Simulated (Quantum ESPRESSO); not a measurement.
# AlAs (F-43m) in Quantum ESPRESSO: settings compared

Aim: see how the results for AlAs move with the level of theory and the settings. Levels: PBE+D2, PBE+D3(BJ), PBEsol. Tasks: phonons, phonon dispersion, Wannier functions.

All numbers are computed with Quantum ESPRESSO 7.5; they aren't measurements. Logs are shortened: lines on timing, memory, paths and dates and some standing lists are left out, and cuts for length are marked.

**What was measured.**

From a printed reference work, textbook, for a bulk crystal of AlAs: high-frequency dielectric constant 8.16.

How close the calculation comes is told below.

## (1) The structure

Symmetry: F-43m, No. 216, cubic system. The conventional cell has a = 5.661 Å, b = 5.661 Å, c = 5.661 Å, α = 90.00°, β = 90.00°, γ = 90.00°. Around As (site symmetry -43m) lie 4 Al at 2.45 Å. Al (site symmetry -43m) is surrounded by 4 As at 2.45 Å.

## (2) Phonons, PBE+D2

Contents of pw.in:

```
&CONTROL
  calculation = 'scf'
  prefix = 'pwscf'
  outdir = './tmp'
  pseudo_dir = './pseudo'
  tprnfor = .true.
  tstress = .true.
  disk_io = 'low'
/
&SYSTEM
  ibrav = 0
  nat = 2
  ntyp = 2
  ecutwfc = 84
  nbnd = 15
  occupations = 'smearing'
  smearing = 'fd'
  degauss = 0.00367493
  vdw_corr = 'grimme-d2'
/
&ELECTRONS
  conv_thr = 4d-10
  electron_maxstep = 120
  mixing_beta = 0.5
/
ATOMIC_SPECIES
As    74.9216 As.upf
Al    26.9815 Al.upf
CELL_PARAMETERS angstrom
   0.0000000000    2.8304000000    2.8304000000
   2.8304000000    0.0000000000    2.8304000000
   2.8304000000    2.8304000000    0.0000000000
ATOMIC_POSITIONS crystal
As     0.7500000000    0.7500000000    0.7500000000
Al     0.0000000000    0.0000000000    0.0000000000
K_POINTS automatic
6 6 6 1 1 1
```

Contents of relax.in:

```
&CONTROL
  calculation = 'vc-relax'
  prefix = 'pwscf'
  outdir = './tmp'
  pseudo_dir = './pseudo'
  tprnfor = .true.
  tstress = .true.
  disk_io = 'low'
  nstep = 40
  forc_conv_thr = 0.0001
  etot_conv_thr = 1d-06
/
&SYSTEM
  ibrav = 0
  nat = 2
  ntyp = 2
  ecutwfc = 84
  nbnd = 15
  occupations = 'smearing'
  smearing = 'fd'
  degauss = 0.00367493
  vdw_corr = 'grimme-d2'
/
&ELECTRONS
  conv_thr = 4d-10
  electron_maxstep = 120
  mixing_beta = 0.5
/
&IONS
  ion_dynamics = 'bfgs'
/
&CELL
  cell_dynamics = 'bfgs'
  press = 0
  press_conv_thr = 0.2
/
ATOMIC_SPECIES
As    74.9216 As.upf
Al    26.9815 Al.upf
CELL_PARAMETERS angstrom
   0.0000000000    2.8304000000    2.8304000000
   2.8304000000    0.0000000000    2.8304000000
   2.8304000000    2.8304000000    0.0000000000
ATOMIC_POSITIONS crystal
As     0.7500000000    0.7500000000    0.7500000000
Al     0.0000000000    0.0000000000    0.0000000000
K_POINTS automatic
6 6 6 1 1 1
```

Contents of scf2.in:

```
&CONTROL
  calculation = 'scf'
  prefix = 'pwscf'
  outdir = './tmp'
  pseudo_dir = './pseudo'
  tprnfor = .true.
  tstress = .true.
  disk_io = 'low'
/
&SYSTEM
  ibrav = 0
  nat = 2
  ntyp = 2
  ecutwfc = 84
  nbnd = 15
  occupations = 'fixed'
  vdw_corr = 'grimme-d2'
/
&ELECTRONS
  conv_thr = 1d-13
  electron_maxstep = 120
  mixing_beta = 0.5
  startingpot = 'file'
  startingwfc = 'file'
/
ATOMIC_SPECIES
As    74.9216 As.upf
Al    26.9815 Al.upf
CELL_PARAMETERS angstrom
   0.0000000000    2.8204878093    2.8204878093
   2.8204878093    0.0000000000    2.8204878093
   2.8204878093    2.8204878093    0.0000000000
ATOMIC_POSITIONS crystal
As     0.7500000000    0.7500000000    0.7500000000
Al     0.0000000000    0.0000000000    0.0000000000
K_POINTS automatic
6 6 6 1 1 1
```

Contents of ph.in:

```
phonons of AlAs
&INPUTPH
  prefix = 'pwscf'
  outdir = './tmp'
  tr2_ph = 1d-16
  fildyn = 'dyn'
  niter_ph = 60
  alpha_mix(1) = 0.7
  epsil = .true.
/
0.0000000000 0.0000000000 0.0000000000
```

Contents of dynmat.in:

```
&INPUT
  fildyn = 'dyn'
  asr = 'crystal'
  lperm = .true.
  filout = 'dynmat.disp'
  fileig = 'dynmat.eig'
/
```

Contents of dynmat_lo.in:

```
&INPUT
  fildyn = 'dyn'
  asr = 'crystal'
  filout = 'dynmat_lo.disp'
  fileig = 'dynmat_lo.eig'
  q(1) = 0
  q(2) = 0
  q(3) = 1
/
```

Potentials or basis: PseudoDojo 0.4.1 SR PBE standard.

The run is started by

```bash
OMP_NUM_THREADS=1 pw.x -in pw.in > pw.out
OMP_NUM_THREADS=1 pw.x -in relax.in > relax.out
OMP_NUM_THREADS=1 pw.x -in scf2.in > scf2.out
OMP_NUM_THREADS=1 ph.x -in ph.in > ph.out
OMP_NUM_THREADS=1 dynmat.x -in dynmat.in > dynmat.out
OMP_NUM_THREADS=1 dynmat.x -in dynmat_lo.in > dynmat_lo.out
```

pw.out:

```text
This program is part of the open-source Quantum ESPRESSO suite
     for quantum simulation of materials; please cite
[... 9 lines left out ...]
     --------------------
     sticks:   dense  smooth     PW     G-vecs:    dense   smooth      PW
     Sum        1333    1333    385                31879    31879    5065

     Using Slab Decomposition

     bravais-lattice index     =            0
     lattice parameter (alat)  =       7.5642  a.u.
     unit-cell volume          =     306.0343 (a.u.)^3
     number of atoms/cell      =            2
     number of atomic types    =            2
     number of electrons       =        18.00
     number of Kohn-Sham states=           15
     kinetic-energy cutoff     =      84.0000  Ry
     charge density cutoff     =     336.0000  Ry
     scf convergence threshold =      4.0E-10
     mixing beta               =       0.5000
     number of iterations used =            8  plain     mixing
     Exchange-correlation= PBE
                           (   1   4   3   4   0   0   0)

     celldm(1)=   7.564177  celldm(2)=   0.000000  celldm(3)=   0.000000
     celldm(4)=   0.000000  celldm(5)=   0.000000  celldm(6)=   0.000000

     crystal axes: (cart. coord. in units of alat)
               a(1) = (   0.000000   0.707107   0.707107 )
               a(2) = (   0.707107   0.000000   0.707107 )
               a(3) = (   0.707107   0.707107   0.000000 )

     reciprocal axes: (cart. coord. in units 2 pi/alat)
               b(1) = ( -0.707107  0.707107  0.707107 )
               b(2) = (  0.707107 -0.707107  0.707107 )
               b(3) = (  0.707107  0.707107 -0.707107 )

     PseudoPot. # 1 for As read from file:
     As.upf
     Pseudo is Norm-conserving + core correction, Zval = 15.0
     Generated using ONCVPSP code by D. R. Hamann
     Using radial grid of 1358 points,  6 beta functions with:
                l(1) =   0
                l(2) =   0
                l(3) =   1
                l(4) =   1
                l(5) =   2
                l(6) =   2

     PseudoPot. # 2 for Al read from file:
     Al.upf
     Pseudo is Norm-conserving + core correction, Zval =  3.0
     Generated using ONCVPSP code by D. R. Hamann
     Using radial grid of 1876 points,  6 beta functions with:
                l(1) =   0
                l(2) =   0
                l(3) =   1
                l(4) =   1
                l(5) =   2
                l(6) =   2

     atomic species   valence    mass     pseudopotential
     As               15.00    74.92160     As( 1.00)
     Al                3.00    26.98150     Al( 1.00)

     24 Sym. Ops. (no inversion) found

   Cartesian axes

     site n.     atom                  positions (alat units)
         1        As     tau(   1) = (   1.0606602   1.0606602   1.0606602  )
         2        Al     tau(   2) = (   0.0000000   0.0000000   0.0000000  )

     -------------------------------------------------
     Parameters for Dispersion (Grimme-D2) Correction:
     -------------------------------------------------
       atom      VdW radius       C_6

        As         3.326        567.896
        Al         3.097        374.319

     number of k points=    28  Fermi-Dirac smearing, width (Ry)=  0.0037
                       cart. coord. in units 2pi/alat
        k(    1) = (   0.0589256   0.0589256   0.0589256), wk =   0.0185185
        k(    2) = (   0.1767767   0.1767767  -0.0589256), wk =   0.0555556
        k(    3) = (   0.2946278   0.2946278  -0.1767767), wk =   0.0555556
        k(    4) = (  -0.2946278  -0.2946278   0.4124790), wk =   0.0555556
        k(    5) = (  -0.1767767  -0.1767767   0.2946278), wk =   0.0555556
        k(    6) = (  -0.0589256  -0.0589256   0.1767767), wk =   0.0555556
[... 20 lines left out ...]
        k(   27) = (   0.2946278   0.2946278   0.2946278), wk =   0.0185185
        k(   28) = (  -0.2946278  -0.2946278   0.8838835), wk =   0.0555556

     Dense  grid:    31879 G-vectors     FFT dimensions: (  45,  45,  45)

     Initial potential from superposition of free atoms

     starting charge      17.9973, renormalised to      18.0000
     Starting wfcs are   13 randomized atomic wfcs +    2 random wfcs

     Self-consistent Calculation

     iteration #  1     ecut=    84.00 Ry     beta= 0.50
     Davidson diagonalization with overlap
     ethr =  1.00E-02,  avg # of iterations =  6.2

     Threshold (ethr) on eigenvalues was too large:
     Diagonalizing with lowered threshold

     Davidson diagonalization with overlap
     ethr =  3.55E-04,  avg # of iterations =  3.1

     total energy              =    -216.87305923 Ry
     estimated scf accuracy    <       0.06408465 Ry

     iteration #  2     ecut=    84.00 Ry     beta= 0.50
     Davidson diagonalization with overlap
     ethr =  3.56E-04,  avg # of iterations =  1.8

     total energy              =    -216.87877981 Ry
     estimated scf accuracy    <       0.00678987 Ry

     iteration #  3     ecut=    84.00 Ry     beta= 0.50
     Davidson diagonalization with overlap
     ethr =  3.77E-05,  avg # of iterations =  4.5

     total energy              =    -216.87899953 Ry
     estimated scf accuracy    <       0.00087374 Ry

     iteration #  4     ecut=    84.00 Ry     beta= 0.50
     Davidson diagonalization with overlap
     ethr =  4.85E-06,  avg # of iterations =  3.6

     total energy              =    -216.87904706 Ry
     estimated scf accuracy    <       0.00001984 Ry

     iteration #  5     ecut=    84.00 Ry     beta= 0.50
     Davidson diagonalization with overlap
     ethr =  1.10E-07,  avg # of iterations =  2.1
[... 8 lines left out ...]
     total energy              =    -216.87905143 Ry
     estimated scf accuracy    <       0.00000004 Ry

     iteration #  7     ecut=    84.00 Ry     beta= 0.50
     Davidson diagonalization with overlap
     ethr =  2.36E-10,  avg # of iterations =  2.6

     total energy              =    -216.87905144 Ry
     estimated scf accuracy    <       0.00000002 Ry

     iteration #  8     ecut=    84.00 Ry     beta= 0.50
     Davidson diagonalization with overlap
     ethr =  9.83E-11,  avg # of iterations =  1.2

     total energy              =    -216.87905144 Ry
     estimated scf accuracy    <          3.6E-09 Ry

     iteration #  9     ecut=    84.00 Ry     beta= 0.50
     Davidson diagonalization with overlap
     ethr =  1.99E-11,  avg # of iterations =  2.0

     End of self-consistent calculation

          k = 0.0589 0.0589 0.0589 (  3927 PWs)   bands (ev):

   -27.9610 -27.9609 -27.9609 -27.9497 -27.9497  -5.3021   5.7180   6.4229
     6.4229   9.0720  10.9140  10.9345  10.9345  15.1938  15.1942

          k = 0.1768 0.1768-0.0589 (  3967 PWs)   bands (ev):

   -27.9609 -27.9607 -27.9605 -27.9497 -27.9496  -4.9533   3.8845   5.5920
     6.2963   9.7031  11.1889  11.2157  12.2913  14.1064  15.1989

          k = 0.2946 0.2946-0.1768 (  3962 PWs)   bands (ev):

   -27.9607 -27.9602 -27.9602 -27.9496 -27.9495  -4.2562   1.7408   5.1759
     5.8417   9.2744  11.3023  11.4012  14.0282  15.1777  16.0540

          k =-0.2946-0.2946 0.4125 (  3973 PWs)   bands (ev):

   -27.9606 -27.9601 -27.9600 -27.9496 -27.9495  -3.9278   1.0199   5.2133
     5.5464   9.1225  10.9928  11.4849  14.5177  16.3513  18.0040

          k =-0.1768-0.1768 0.2946 (  3969 PWs)   bands (ev):

   -27.9608 -27.9603 -27.9602 -27.9497 -27.9495  -4.4977   2.3630   5.6067
     5.6219   9.3956  11.0625  11.8618  13.0502  15.0992  16.1063

          k =-0.0589-0.0589 0.1768 (  3955 PWs)   bands (ev):

   -27.9610 -27.9607 -27.9607 -27.9497 -27.9496  -5.1233   4.7242   6.0088
     6.1109   9.7952  10.4416  11.5860  11.7256  14.0236  15.5309

          k = 0.2946 0.0589 0.0589 (  3969 PWs)   bands (ev):

   -27.9612 -27.9603 -27.9603 -27.9499 -27.9494  -4.7815   3.6464   5.4376
     5.4534   9.6410  10.6082  12.2976  12.5990  13.9603  16.1939

          k = 0.4125 0.1768-0.0589 (  3979 PWs)   bands (ev):

   -27.9611 -27.9599 -27.9598 -27.9499 -27.9492  -4.2010   2.2626   4.3819
     5.1440   9.6814  10.9305  11.9848  13.4961  15.6340  17.5549

          k =-0.1768-0.4125 0.5303 (  3983 PWs)   bands (ev):

   -27.9607 -27.9600 -27.9596 -27.9497 -27.9493  -3.6979   1.2728   3.8013
     4.9636   9.7715  11.2464  13.1267  13.6403  15.4764  17.5679

          k =-0.0589-0.2946 0.4125 (  3975 PWs)   bands (ev):

   -27.9607 -27.9601 -27.9598 -27.9497 -27.9494  -3.9956   1.8350   3.8156
     5.3583  10.2661  11.0858  12.4641  13.2122  15.1211  16.8823

          k = 0.0589-0.1768 0.2946 (  3968 PWs)   bands (ev):

   -27.9610 -27.9603 -27.9602 -27.9498 -27.9494  -4.6313   3.0194   4.9744
     5.8554  10.0635  10.8088  12.1306  12.2761  14.3494  16.2058

          k = 0.5303 0.0589 0.0589 (  3995 PWs)   bands (ev):

   -27.9616 -27.9594 -27.9594 -27.9501 -27.9490  -3.8171   1.7430   4.3266
     4.5846   8.4785   9.4799  14.6975  15.0069  16.9227  18.2899

          k =-0.0589-0.5303 0.6482 (  3990 PWs)   bands (ev):

   -27.9613 -27.9595 -27.9591 -27.9501 -27.9490  -3.4414   1.2897   3.5917
     4.2664   8.8947  10.2238  14.2350  15.7127  16.4157  18.2437

          k = 0.0589-0.4125 0.5303 (  3989 PWs)   bands (ev):

   -27.9607 -27.9600 -27.9594 -27.9498 -27.9493  -3.5438   1.4164   3.1369
     4.7353   9.5669  12.2194  13.2476  14.0731  14.6959  16.6061

          k = 0.1768-0.2946 0.4125 (  3977 PWs)   bands (ev):

   -27.9607 -27.9601 -27.9599 -27.9496 -27.9494  -3.9624   1.3557   4.5731
     5.4224   9.7341  10.8421  12.1177  13.8759  15.8923  17.0641

          k =-0.6482 0.0589 0.0589 (  3984 PWs)   bands (ev):

   -27.9616 -27.9591 -27.9591 -27.9502 -27.9489  -3.4573   1.1900   4.0827
     4.3948   8.1851   9.1545  16.0814  16.1688  17.6216  18.5326

          k =-0.5303 0.1768-0.0589 (  3992 PWs)   bands (ev):

   -27.9612 -27.9596 -27.9594 -27.9500 -27.9491  -3.7518   1.6575   3.8907
     4.5611   9.1797  10.4882  13.0029  14.8668  16.8201  17.8883

          k =-0.4125 0.0589 0.0589 (  3992 PWs)   bands (ev):

   -27.9614 -27.9598 -27.9598 -27.9500 -27.9492  -4.3170   2.6215   4.7958
     4.9498   8.9969  10.1120  13.2922  13.7679  15.3469  17.1442

          k = 0.1768 0.1768 0.1768 (  3966 PWs)   bands (ev):

   -27.9608 -27.9605 -27.9605 -27.9496 -27.9496  -4.7946   3.1160   6.0210
     6.0210   9.1170  11.4205  11.4205  12.9522  14.8350  14.8350

          k = 0.2946 0.2946 0.0589 (  3981 PWs)   bands (ev):

   -27.9607 -27.9602 -27.9602 -27.9496 -27.9495  -4.3527   2.3521   4.3595
     5.9009  10.0537  11.5145  11.8016  12.8429  14.0401  16.9092

          k =-0.2946-0.2946 0.6482 (  3975 PWs)   bands (ev):

   -27.9605 -27.9600 -27.9598 -27.9496 -27.9494  -3.7535   1.5350   3.3515
     5.2887   9.5254  12.4042  12.8625  13.8735  14.9848  15.3403

          k =-0.1768-0.1768 0.5303 (  3983 PWs)   bands (ev):

   -27.9610 -27.9597 -27.9595 -27.9499 -27.9492  -3.7253   1.4588   3.7741
     4.8862   9.0666  11.6755  12.8883  13.4487  16.8393  17.9836

          k = 0.4125 0.1768 0.1768 (  3978 PWs)   bands (ev):

   -27.9609 -27.9600 -27.9599 -27.9498 -27.9493  -4.1112   1.7942   4.6944
     5.1976   9.4932  11.3461  12.4620  12.5459  16.2449  17.7918

          k =-0.1768-0.4125 0.7660 (  3983 PWs)   bands (ev):

   -27.9608 -27.9600 -27.9594 -27.9498 -27.9492  -3.6472   1.5252   3.4366
     4.5818  10.3908  11.2140  12.1216  14.7327  15.2917  17.1008

          k =-0.0589-0.2946 0.6482 (  3982 PWs)   bands (ev):

   -27.9608 -27.9600 -27.9591 -27.9499 -27.9492  -3.4252   1.4071   3.2602
     4.0228  10.2030  11.6851  12.4185  13.8210  16.3308  18.3312

          k =-0.7660 0.1768 0.1768 (  3983 PWs)   bands (ev):

   -27.9611 -27.9595 -27.9594 -27.9500 -27.9491  -3.4730   1.3417   3.1754
     4.7205   8.7807  11.5056  14.2620  14.4344  15.8039  16.5886

          k = 0.2946 0.2946 0.2946 (  3957 PWs)   bands (ev):

   -27.9607 -27.9601 -27.9601 -27.9495 -27.9495  -4.0954   1.2276   5.7167
     5.7167   8.7021  11.2455  11.2455  14.2711  16.7967  16.8197

          k =-0.2946-0.2946 0.8839 (  3977 PWs)   bands (ev):

   -27.9606 -27.9601 -27.9598 -27.9496 -27.9494  -3.8081   1.1669   4.2095
     5.3851   9.5740  11.2729  12.0849  14.6656  15.9051  16.3318

     the Fermi energy is     7.2982 ev

!    total energy              =    -216.87905144 Ry
     estimated scf accuracy    <          2.5E-10 Ry
     smearing contrib. (-TS)   =      -0.00000000 Ry
     internal energy E=F+TS    =    -216.87905144 Ry

     The total energy is F=E-TS. E is the sum of the following terms:
     one-electron contribution =    -135.00381203 Ry
     hartree contribution      =      74.91131353 Ry
     xc contribution           =     -49.70855994 Ry
     ewald contribution        =    -107.03872604 Ry
     Dispersion Correction     =      -0.03926695 Ry

     convergence has been achieved in   9 iterations

     Forces acting on atoms (cartesian axes, Ry/au):

     atom    1 type  1   force =    -0.00000000    0.00000000   -0.00000000
     atom    2 type  2   force =     0.00000000   -0.00000000    0.00000000

     Total force =     0.000000     Total SCF correction =     0.000000

     Computing stress (Cartesian axis) and pressure

          total   stress  (Ry/bohr**3)                   (kbar)     P=       -7.63
  -0.00005189  -0.00000000  -0.00000000           -7.63       -0.00       -0.00
   0.00000000  -0.00005189   0.00000000            0.00       -7.63        0.00
  -0.00000000  -0.00000000  -0.00005189           -0.00       -0.00       -7.63

=------------------------------------------------------------------------------=
   JOB DONE.
=------------------------------------------------------------------------------=
```

It took 10 min on 1 thread of Intel Xeon Platinum 8488C (Sapphire Rapids), shared host; peak memory 0.09 GiB.

What came out:

| Quantity | Value |
| --- | --- |
| Free energy | -2950.7909 eV |
| Relaxed volume | 22.44 Å³/atom |
| Relaxed cell | a = 3.989 Å, b = 3.989 Å, c = 3.989 Å, α = 60.00°, β = 60.00°, γ = 60.00° |
| Space group after relaxing (to 0.05 Å) | F-43m (No. 216) |
| Pressure after relaxing | 0.0 GPa |
| Electronic dielectric tensor (diagonal) | 9.22 |
| Born charges (mean of the diagonal) | As -2.11; Al +2.11 e |
| Highest phonon frequency at Γ, LO-TO splitting left out | 364 cm⁻¹ |
| Static dielectric tensor (diagonal) | 11.08 |

The path:
```
step  energy change (eV)  largest force (eV/Å)  pressure (GPa)  volume (Å³)
   1              0.0000                0.0000           -0.76        45.35
   2             -0.0007                0.0000           -0.48        45.17
   3             -0.0011                0.0000           -0.06        44.91
   4             -0.0011                0.0000            0.00        44.87
```

Final structure:
```
As Al
1.0
     0.00000    2.82049    2.82049
     2.82049    0.00000    2.82049
     2.82049    2.82049    0.00000
As Al
1 1
Direct
  0.75000 0.75000 0.75000
  0.00000 0.00000 0.00000
```

Phonon frequencies in cm⁻¹ (negative: imaginary):
```tsv
q point	frequencies
(0.000, 0.000, 0.000)	-3 -3 -3 364 364 364
```

Electronic dielectric tensor:
```
9.22 0.00 0.00
0.00 9.22 0.00
0.00 0.00 9.22
```

Born effective charge tensors (e):
atom 1, As
```
-2.11  0.00  0.00
 0.00 -2.11  0.00
 0.00  0.00 -2.11
```
atom 2, Al
```
2.11 0.00 0.00
0.00 2.11 0.00
0.00 0.00 2.11
```

Optical modes at Γ, degenerate ones joined, polar ones without the macroscopic field:
```tsv
cm⁻¹	components	symmetry	active in	IR intensity, summed ((D/Å)²/amu)
364	3	T2	IR and Raman	15.49
```

Zone-centre frequencies without and with the macroscopic field along z (cm⁻¹):
```tsv
	optical modes in rising order
without	364 364 364
with the field	364 364 398
```

Static dielectric tensor, electrons and zone-centre modes:
```
11.08  0.00  0.00
 0.00 11.08  0.00
 0.00  0.00 11.08
```

(Part 1 of 5 ends here.)
